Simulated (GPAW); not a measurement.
**SrGeO3: equation of state with PBE**

Crystal: SrGeO3.

```
Sr Ge O
1.0
     3.85681    0.00000    0.00000
     0.00000    3.85681    0.00000
     0.00000    0.00000    3.85681
Sr Ge O
1 1 3
Direct
  0.00000 0.00000 0.00000
  0.50000 0.50000 0.50000
  0.00000 0.50000 0.50000
  0.50000 0.00000 0.50000
  0.50000 0.50000 0.00000
```

The cell comes from a database or a generator and needn't be the stable form of this composition.

| Quantity | Value |
| --- | --- |
| Program | GPAW 26.7.0 |
| Task | equation of state |
| Functional | PBE |
| Potentials or basis | GPAW PAW data sets (gpaw-data 1.2.1) |
| Cutoff | 800 eV |
| Basis | pw |
| k mesh | 7 × 7 × 7 |
| Occupations | fermi-dirac, width 0.05 eV |
| Spin | no spin polarisation |

- Equilibrium volume: 11.51 Å³/atom
- Bulk modulus: 162 GPa
- Pressure derivative of the bulk modulus: 4.6

Energy against volume, from the lowest point:
```
volume (Å³/atom)  energy (meV/atom)
          10.786              26.00
          11.015              11.66
          11.245               3.22
          11.474               0.00
          11.703               1.52
          11.933               7.27
          12.162              16.77
```

Wall time 2.9 min on 1 thread of Intel(R) Xeon(R) 6975P-C (Granite Rapids), on a shared host, peak memory 0.29 GiB.
